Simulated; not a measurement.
# SnS (Fm-3m): equation of state with a fit in Python

Where is the equilibrium volume of SnS (Fm-3m), and how stiff is it? Wanted for SnS (Fm-3m): an equation of state with a fit.

Program: an electronic-structure code through its Python package. Level of theory: DFT PBEsol, plane waves, PAW. These are calculated values, not measurements.

## Step 1: The system

The structure is cubic, space group Fm-3m (No. 225). The conventional cell has a = 5.800 Å, b = 5.800 Å, c = 5.800 Å, α = 90.00°, β = 90.00°, γ = 90.00°. Sn (site symmetry m-3m) is surrounded by 6 S at 2.90 Å. Around S (site symmetry m-3m) lie 6 Sn at 2.90 Å.

No structure file is read: the coordinates are typed or built in the script.

## Step 2: Script

The input, eos_sns.py:

```python
"""Energy against volume for SnS, with a fit."""

import dft
import numpy as np
from scipy.optimize import curve_fit

vectors0 = np.array([
    [0.0, 2.9, 2.9],
    [2.9, 0.0, 2.9],
    [2.9, 2.9, 0.0],
])
sites = [
    ("Sn", (0.5, 0.5, 0.5)),
    ("S", (0.0, 0.0, 0.0)),
]


def make_crystal(cell):
    crystal = dft.Crystal(lattice=dft.Lattice.of(cell))
    for symbol, position in sites:
        crystal = crystal.atom(symbol, position)
    return crystal

def vinet(v, e0, v0, b0, b1):
    eta = (v / v0) ** (1 / 3)
    return e0 + 2 * b0 * v0 / (b1 - 1) ** 2 * (2 - (5 + 3 * b1 * (eta - 1) - 3 * eta) * np.exp(-1.5 * (b1 - 1) * (eta - 1)))

# scale the volume, keep shape and fractions
volumes, energies, pressures = [], [], []
for scale in np.linspace(0.92, 1.08, 7):
    cell = vectors0 * scale ** (1 / 3)
    model = (
        make_crystal(cell).calculation()
        .functional("pbesol")
        .occupations("fixed")
        .scf(tolerance=1e-10)
        .basis(500)
        .kpoints(6, 6, 6)
        .stress()
    )
    report = model.run(threads=1, backend="cpu").report
    volumes.append(abs(np.linalg.det(cell)) / len(sites))
    energies.append(report["free_energy_ev"] / len(sites))
    pressures.append(np.trace(report["stress_gpa"]) / 3)
    print(f"V = {volumes[-1]:8.4f} A^3/atom  F = {energies[-1]:.5f} eV/atom  P = {pressures[-1]:8.3f} GPa")

guess = (min(energies), volumes[int(np.argmin(energies))], 0.5, 4.5)
(e0, v0, b0, b1), _ = curve_fit(vinet, np.array(volumes), np.array(energies), p0=guess, maxfev=20000)
print(f"Vinet fit: V0 = {v0:.4f} A^3/atom, B0 = {160.21766 * b0:.1f} GPa, B1 = {b1:.2f}")
print("largest residual", round(1000 * float(np.abs(vinet(np.array(volumes), e0, v0, b0, b1) - energies).max()), 3), "meV/atom")
```

## Step 3: The calls as engine input

The package turns the script's settings into the engine's input (first run):

```yaml
crystal:
  lattice:
    - [0.0, 2.820507596034682, 2.820507596034682]
    - [2.820507596034682, 0.0, 2.820507596034682]
    - [2.820507596034682, 2.820507596034682, 0.0]
  atoms:
    - { symbol: Sn, position: [0.5, 0.5, 0.5] }
    - { symbol: S, position: [0.0, 0.0, 0.0] }
basis:
  ecutwfc: 500.0
kpoints:
  mp_grid:
    grid: [6, 6, 6]
hamiltonian:
  xc: pbesol
scf:
  convergence:
    dr2_threshold: 1.0e-10
  occupations:
    method: fixed
output:
  stress: true
```

## Step 4: Launch

Command:

```console
python eos_sns.py
```

Log:

```text
V =  22.4379 A^3/atom  F = -3417.78498 eV/atom  P =    3.053 GPa
V =  23.0883 A^3/atom  F = -3417.79322 eV/atom  P =    1.054 GPa
V =  23.7386 A^3/atom  F = -3417.79390 eV/atom  P =   -0.680 GPa
V =  24.3890 A^3/atom  F = -3417.78801 eV/atom  P =   -2.186 GPa
V =  25.0394 A^3/atom  F = -3417.77642 eV/atom  P =   -3.494 GPa
V =  25.6897 A^3/atom  F = -3417.75987 eV/atom  P =   -4.631 GPa
V =  26.3401 A^3/atom  F = -3417.73903 eV/atom  P =   -5.617 GPa
Vinet fit: V0 = 23.4730 A^3/atom, B0 = 61.7 GPa, B1 = 4.05
largest residual 0.003 meV/atom
```

It took 7 s on 1 thread of Arm Neoverse V2, shared host; peak memory 0.42 GiB.

## Step 5: Inputs of later runs

The engine's inputs for some of the other runs:

Run 2, against run 1:

```diff
@@ -3,3 +3,3 @@
-    - [0.0, 2.820507596034682, 2.820507596034682]
-    - [2.820507596034682, 0.0, 2.820507596034682]
-    - [2.820507596034682, 2.820507596034682, 0.0]
+    - [0.0, 2.8474997394202464, 2.8474997394202464]
+    - [2.8474997394202464, 0.0, 2.8474997394202464]
+    - [2.8474997394202464, 2.8474997394202464, 0.0]
```

Run 3, against run 1:

```diff
@@ -3,3 +3,3 @@
-    - [0.0, 2.820507596034682, 2.820507596034682]
-    - [2.820507596034682, 0.0, 2.820507596034682]
-    - [2.820507596034682, 2.820507596034682, 0.0]
+    - [0.0, 2.8739896302615815, 2.8739896302615815]
+    - [2.8739896302615815, 0.0, 2.8739896302615815]
+    - [2.8739896302615815, 2.8739896302615815, 0.0]
```

Run 4, against run 1:

```diff
@@ -3,3 +3,3 @@
-    - [0.0, 2.820507596034682, 2.820507596034682]
-    - [2.820507596034682, 0.0, 2.820507596034682]
-    - [2.820507596034682, 2.820507596034682, 0.0]
+    - [0.0, 2.9, 2.9]
+    - [2.9, 0.0, 2.9]
+    - [2.9, 2.9, 0.0]
```

## Step 6: The runs side by side

From the records of these 7 runs:

```
run  volume (Å³/atom)  energy from run 3 (meV/atom)  pressure (GPa)  gap on the mesh (eV)  SCF cycles  CPU time (s)
  1            22.438                          8.92            3.05                  1.09           8           0.8
  2            23.088                          0.68            1.05                  1.00           7          0.67
  3            23.739                          0.00           -0.68                  0.85           7          0.76
  4            24.389                          5.89           -2.19                  0.71           8          0.78
  5            25.039                         17.48           -3.49                  0.59           8          0.83
  6            25.690                         34.03           -4.63                  0.47           8           0.8
  7            26.340                         54.87           -5.62                  0.36           8          0.88
```

## Step 7: Outcome

```
                      quantity           value
                 runs compared               7
               range of energy  54.87 meV/atom
lowest point, volume (Å³/atom)          23.739
      equilibrium volume (fit)   23.47 Å³/atom
            bulk modulus (fit)          62 GPa
```

What this shows: A third-order Birch-Murnaghan fit through the 7 points (the script's own form differs a little) has its minimum at 23.47 Å³ an atom, 3.8 % below the typed cell, with a bulk modulus of 62 GPa and dB/dP = 4.1. From that minimum the energy rises by 9.5 meV an atom on the compressed side and 55.4 meV on the expanded side. Reading the output:
- For a gap this small the mesh is coarse, and bands can meet between its points.
- Pressure is positive in compression.
